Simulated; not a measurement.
## Ga2AsP (R3m), stationary points along a deformation path

These are results of DFT PBEsol, scalar-relativistic, plane waves, PAW, not measurements. The runs took a 420 eV cutoff, a Γ-centred 12×12×12 mesh and Gaussian smearing (0.05 eV). No spin polarisation. Energies are free energies at this smearing, counted from the undisturbed cell; pressure is positive in compression.

Reference structure (as given, not relaxed at this level; it stands at -0.4 GPa, and it needn't be the usual structure):

```
Ga P As
1.0
     1.96511    1.13456    6.41726
    -1.96511    1.13456    6.41726
     0.00000   -2.26911    6.41726
Ga P As
2 1 1
Cartesian
  0.0000 0.0000 19.2047
  0.0000 0.0000 9.6739
  0.0000 0.0000 12.0328
  0.0000 0.0000 2.4052
```

At fixed volume and fractional coordinates, lengths along (0.000, 0.000, 1.000) are scaled against those across it; ρ is that ratio over its starting value. V = 21.461 Å³/atom. Δσ is the stress along the axis less the mean stress across it (compression positive).

| ρ | ΔE (meV/atom) | Δσ (GPa) | space group |
| --- | --- | --- | --- |
| 0.800 | 445.4 | 49.07 | R3m |
| 0.850 | 224.0 | 33.07 | R3m |
| 0.920 | 55.2 | 15.29 | R3m |
| 0.960 | 12.9 | 7.11 | R3m |
| 1.000 | 0.0 | 0.09 | R3m |
| 1.050 | 16.2 | -7.35 | R3m |
| 1.100 | 59.9 | -13.56 | R3m |
| 1.200 | 204.1 | -23.12 | R3m |
| 1.300 | 387.9 | -27.32 | R3m |

Task: How does the stress give the slope of the energy, and where is the energy stationary?

Result: Along the path d ln(length) is 2/3 d ln ρ on the axis and −1/3 d ln ρ across it, so dE/d ln ρ = −(2/3) V Δσ: the energy falls with ρ where Δσ is positive. Δσ vanishes or changes sign between ρ = 1.000 and 1.050, a minimum (near 1.00 by linear interpolation). Pairs of stationary points between two samples would go unseen, and could change a minimum read from distant neighbours into a maximum.

Task: Integrate that slope from ρ = 1 to 0.850 by the trapezoid rule.

Result: With V/N in Å³ and 1 eV/Å³ = 160.2 GPa the slopes at ρ = 1.000, 0.960, 0.920, 0.850 are -8, -635, -1366, -2954 meV/atom per unit of ln ρ. The steps add 13.1 + 42.6 + 170.9 = 226.6 meV/atom, against 224.0 from the energies; the trapezoid rule misses the curvature of the slope within each step.

Forces appear on the atoms along this scan, and letting them relax would lower the energy and soften the response. The gap closes along the scan, which can put kinks into the curve.

Cost: 9 runs of about 6.6 core-minutes in all, on Intel Xeon Processor @ 2.70GHz (shared hosts).